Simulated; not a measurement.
Write a Python script for the DFT code, driven from Python that makes a calculation of the elastic constants of TlBiS2, space group R-3m. Settings: LDA, PAW, cutoff 517 eV, 6×6×6 k-points, fixed occupations.

```yaml
crystal:
  lattice:
    - [2.05205, 1.18475, 7.29067]
    - [-2.05205, 1.18475, 7.29067]
    - [0.00000, -2.36950, 7.29067]
  atoms:
    - { symbol: Tl, position: [0.50000, 0.50000, 0.50000] }
    - { symbol: Bi, position: [0.00000, 0.00000, 0.00000] }
    - { symbol: S, position: [0.26240, 0.26240, 0.26240] }
    - { symbol: S, position: [0.73760, 0.73760, 0.73760] }
```

`elastic_tlbis2.py`:
```python
"""Stiffness tensor and moduli of TlBiS2."""

import dft as az
from ase import Atoms
import numpy as np

params = {
    "xc": "lda",
    "smearing": "fixed",
    "tolerance": 1e-09,
    "kgrid": (6, 6, 6),
}

atoms = Atoms(
    ["Tl", "Bi", "S", "S"],
    scaled_positions=[
        (0.5, 0.5, 0.5),
        (0.0, 0.0, 0.0),
        (0.2624, 0.2624, 0.2624),
        (0.7376, 0.7376, 0.7376),
    ],
    cell=[
        (2.05205, 1.18475162, 7.29066667),
        (-2.05205, 1.18475162, 7.29066667),
        (0.0, -2.36950324, 7.29066667),
    ],
    pbc=True,
)
structure = az.Crystal.from_ase(atoms)

calc = (
    structure.calculation()
    .functional(params["xc"])
    .basis(19 * az.Ha)
    .occupations(params["smearing"])
    .scf(tolerance=params["tolerance"])
    .kpoints(*params["kgrid"])
)
res = calc.elastic("relaxed-ion").run()
elastic = res.elastic

print(np.array2string(np.round(elastic.c_gpa, 1) + 0.0, suppress_small=True))
print("Voigt stress of the unstrained cell (GPa, tension positive):", np.round(elastic.sigma0_gpa, 3) + 0.0)
print("smallest eigenvalue of C:", round(elastic.stability.min_eigenvalue_gpa, 1), "GPa; tensor positive definite:", elastic.stability.min_eigenvalue_gpa > 0)
# averaged moduli need a positive definite tensor
if elastic.stability.min_eigenvalue_gpa > 0:
    for name, value in elastic.moduli.to_plain().items():
        print(f"{name:14s} {value:9.3f}")
```

```console
$ python elastic_tlbis2.py
DeckWarning: elastic: scf.convergence.dr2_threshold = 1e-9 eV (typed) is looser than the 1e-10 eV advised at elastic.amplitude = 2e-3. Elastic constants divide stress differences by the amplitude, so [...]
[[ 80.4  22.1  27.5  12.4   0.    0. ]
 [ 22.1  80.4  27.5 -12.4   0.    0. ]
 [ 27.2  27.2  57.3   0.    0.    0. ]
 [ 12.4 -12.4   0.   27.1   0.    0. ]
 [  0.    0.    0.    0.   27.1  12.4]
 [  0.    0.    0.    0.   12.4  29.1]]
Voigt stress of the unstrained cell (GPa, tension positive): [2.343 2.343 2.621 0.    0.    0.   ]
smallest eigenvalue of C: 15.7 GPa; tensor positive definite: True
k_voigt_gpa       41.287
k_reuss_gpa       40.626
k_hill_gpa        40.956
g_voigt_gpa       26.078
g_reuss_gpa       21.409
g_hill_gpa        23.744
youngs_gpa        59.696
poisson            0.257
```
(Warnings from the package without file and line, shortened.)

Notes:
- Under fixed occupations the level called the Fermi level is the highest filled one on the SCF mesh; off the mesh a filled band can lie a little above it.
- A positive definite tensor excludes instabilities under uniform strain alone; phonons elsewhere in the zone can still be imaginary.
- Spin-orbit coupling, which matters for elements this heavy, is left out.
- The structure is a deposited one; some such entries were measured under pressure or heat, so a shift against it needn't be the functional's error alone.
- The constants belong to the cell that was strained; where it wasn't relaxed first it may be under stress.
- The whole script took 13 min on 1 thread of Arm Neoverse N1 (shared host), peak memory 0.72 GiB.

(A comment or docstring line of the script was reworded after the run, the code is as it ran.)
